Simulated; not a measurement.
Crystal: Te3As2 (Kalgoorlieite).

```xyz
10
Lattice="7.1787 -2.0099 0.0000 7.1787 2.0099 0.0000 -0.8812 0.0000 9.8597" Properties=species:S:1:pos:R:3 pbc="T T T"
Te    8.1320    0.0000    9.5097
Te    5.3441    0.0000    0.3500
Te    2.6092    0.0000    6.5173
Te   10.8670    0.0000    3.3424
Te   13.3139    0.0000    7.0319
Te    0.1622    0.0000    2.8278
As    5.0590    0.0000    5.5155
As    8.4171    0.0000    4.3442
As   10.6914    0.0000    8.4715
As    2.7847    0.0000    1.3882
```

```yaml
Program: an electronic-structure code
Task: relaxation of cell and atoms
Functional: r2SCAN
Dispersion: D4
Potentials_or_basis: built-in PAW
Cutoff: "500 eV (not typed: the program's choice for these potentials)"
k_mesh: 7 × 7 × 3
Occupations: fermi-dirac, width 0.05 eV
Spin: no spin polarisation
```

At the start: volume 28.45 Å³/atom.

Task: How do energy, volume and symmetry change on relaxing?

Result: It ends after 7 steps and the volume is 29.47 Å³/atom (+3.6 %); space group C2/m (No. 12, to 0.05 Å).

Step by step:
```tsv
step	energy change (eV)	largest force (eV/Å)	volume (Å³)
1	0.0000	0.1336	284.53
2	-0.0325	0.0493	293.45
3	-0.0339	0.0405	293.76
4	-0.0353	0.0172	294.52
5	-0.0355	0.0131	294.66
6	-0.0355	0.0050	294.74
7	-0.0369	0.0050	294.74
```

Final structure:
```xyz
10
Lattice="7.3384 -2.0113 0.0281 7.3384 2.0113 0.0281 -0.8622 0.0000 9.9814" Properties=species:S:1:pos:R:3 pbc="T T T"
Te    8.3958    0.0000    9.7005
Te    5.4187    0.0000    0.3370
Te    2.6794    0.0000    6.6447
Te   11.1351    0.0000    3.3928
Te   13.5369    0.0000    7.1609
Te    0.2776    0.0000    2.8767
As    5.1145    0.0000    5.6347
As    8.7001    0.0000    4.4029
As   10.9238    0.0000    8.6166
As    2.8908    0.0000    1.4209
```

Caveat: the plane-wave basis is chosen anew once the cell has moved, so the energies of steps on either side of that aren't comparable; the PAW data sets come from PBE, with cores solved anew for the run's functional, which leaves a small shift of forces and pressure.

Time and hardware: the r2SCAN+D4 cell relaxation behind this (10 atoms in its input) took 5.2 min of wall time on 4 threads of Arm Neoverse V2, with a peak memory of 2.7 GiB. Command: `dft run input.yaml --threads 4 --pin off --max-ram 11264MiB --backend cpu --events-out ev --progress --plain --runs-dir out`. The host was shared, so the time is rough. The program was a development build.
